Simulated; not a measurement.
## KNiF$_{3}$ from a semilocal functional to hybrids

```yaml
crystal:
  lattice:
    - [4.00000, 0.00000, 0.00000]
    - [0.00000, 4.00000, 0.00000]
    - [0.00000, 0.00000, 4.00000]
  atoms:
    - { symbol: K, position: [0.00000, 0.00000, 0.00000] }
    - { symbol: Ni, position: [0.50000, 0.50000, 0.50000] }
    - { symbol: F, position: [0.50000, 0.50000, 0.00000] }
    - { symbol: F, position: [0.00000, 0.50000, 0.50000] }
    - { symbol: F, position: [0.50000, 0.00000, 0.50000] }
```

All runs: unnamed code, plane waves and PAW, scalar-relativistic (no spin–orbit coupling), 4×4×4 k-mesh, Gaussian smearing of 0.05 eV. Semilocal reference PBE +U (Ni: 6.2 eV), ferromagnetic start: gap 4.30 eV, pressure 6.3 GPa, largest spin moment 1.77 μB. The hybrids carry no U and start from the reference's converged state.

How do gap and pressure depend on the exact exchange?


| functional | gap | pressure (GPa) | largest spin moment in an atom's sphere (μB) | cutoff (eV) | core-seconds |
| --- | --- | --- | --- | --- | --- |
| HSE06, ferromagnetic start | 5.22 eV | 2.5 | 1.77 | 420 | 130 |
| r2SCAN0-type hybrid with an exact-exchange fraction of 0.15, ferromagnetic start | 5.41 eV | -0.1 | 1.78 | 500 | 170 |
| CAM-B3LYP, ferromagnetic start | 8.44 eV | 1.4 | 1.77 | 420 | 140 |
| HSE06-type hybrid with an exact-exchange fraction of 0.5, ferromagnetic start | 9.15 eV | 0.3 | 1.82 | 420 | 140 |

On shared hosts the hybrid runs at the reference's cutoff took roughly 17 to 18 times the core time of the semilocal one on the same mesh from its converged state, with some more bands. In HSE06 the gap lies between opposite spins; within one spin it is 5.55 eV or more.

Caveats: core times come from shared hosts and scatter; functionals with much or all of the long-range exchange (Hartree–Fock, LC-wPBE, CAM-B3LYP) overshoot the gaps of most solids, bar the widest; gaps are read on a coarse mesh; not tested for a lower state; only parallel moments were run, and the real order may differ, which changes gaps; state of the open shells carried from another run; stress loosely converged.

Hardware used for the timed runs behind this: 4 threads of Arm Neoverse N1. The machines were shared with other jobs. The program was a development build.
